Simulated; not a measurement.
**Cost of a DFT run on Rb3VS4**

```yaml
crystal:
  lattice:
    - [9.396, 0.0, 0.0]
    - [0.0, 10.8892, 0.0]
    - [0.0, 0.0, 9.3639]
  atoms:
    - { symbol: Rb, position: [0.95353, 0.45769, 0.20755] }
    - { symbol: Rb, position: [0.54647, 0.54231, 0.70755] }
    - { symbol: Rb, position: [0.45353, 0.04231, 0.29245] }
    - { symbol: Rb, position: [0.04647, 0.95769, 0.79245] }
    - { symbol: Rb, position: [0.04647, 0.54231, 0.79245] }
    - { symbol: Rb, position: [0.45353, 0.45769, 0.29245] }
    - { symbol: Rb, position: [0.54647, 0.95769, 0.70755] }
    - { symbol: Rb, position: [0.95353, 0.04231, 0.20755] }
    - { symbol: Rb, position: [0.85275, 0.75, 0.41038] }
    - { symbol: Rb, position: [0.64725, 0.25, 0.91038] }
    - { symbol: Rb, position: [0.35275, 0.75, 0.08962] }
    - { symbol: Rb, position: [0.14725, 0.25, 0.58962] }
    - { symbol: V, position: [0.21976, 0.25, 0.01708] }
    - { symbol: V, position: [0.28024, 0.75, 0.51708] }
    - { symbol: V, position: [0.71976, 0.25, 0.48292] }
    - { symbol: V, position: [0.78024, 0.75, 0.98292] }
    - { symbol: S, position: [0.20544, 0.25, 0.24604] }
    - { symbol: S, position: [0.29456, 0.75, 0.74604] }
    - { symbol: S, position: [0.70544, 0.25, 0.25396] }
    - { symbol: S, position: [0.79456, 0.75, 0.75396] }
    - { symbol: S, position: [0.99321, 0.75, 0.07154] }
    - { symbol: S, position: [0.50679, 0.25, 0.57154] }
    - { symbol: S, position: [0.49321, 0.75, 0.42846] }
    - { symbol: S, position: [0.00679, 0.25, 0.92846] }
    - { symbol: S, position: [0.67051, 0.58653, 0.04976] }
    - { symbol: S, position: [0.82949, 0.41347, 0.54976] }
    - { symbol: S, position: [0.17051, 0.91347, 0.45024] }
    - { symbol: S, position: [0.32949, 0.08653, 0.95024] }
    - { symbol: S, position: [0.32949, 0.41347, 0.95024] }
    - { symbol: S, position: [0.17051, 0.58653, 0.45024] }
    - { symbol: S, position: [0.82949, 0.08653, 0.54976] }
    - { symbol: S, position: [0.67051, 0.91347, 0.04976] }
kpoints:
  mp_grid: { grid: [3, 3, 3] }
scf:
  occupations: { method: fermi_dirac, width: 0.02 }
hamiltonian:
  xc: pbe
  pseudopotentials: { kind: paw }
output:
  forces: true
  stress: true
  populations: true
  efg:
    quadrupole_moments_barn: { Rb: 0.1335, V: -0.052, S: -0.0694 }
    contact_densities: true
relax:
  f_tol: 0.02
  max_steps: 60
```

```sh
dft run input.yaml --threads 1 --pin off --max-ram 3072MiB --backend cpu --events-out ev --progress --plain --runs-dir out
```

It runs on 1 thread of Arm Neoverse V1 (aarch64; 8 cores open to the job, memory cap 3.0 GiB, no GPU), a shared host with a load of 0.2 a core.

(1) Estimate the wall time and the peak memory.

Results:

(1) About 4.4 min of wall time (4.4 min of CPU time) and 1.9 GiB. The run holds 256 valence electrons in 160 bands, about 18777 plane waves a k-point and 8 irreducible k-points, and took 18 SCF iterations, over 3 ionic steps. Times on a shared host vary by tens of per cent.
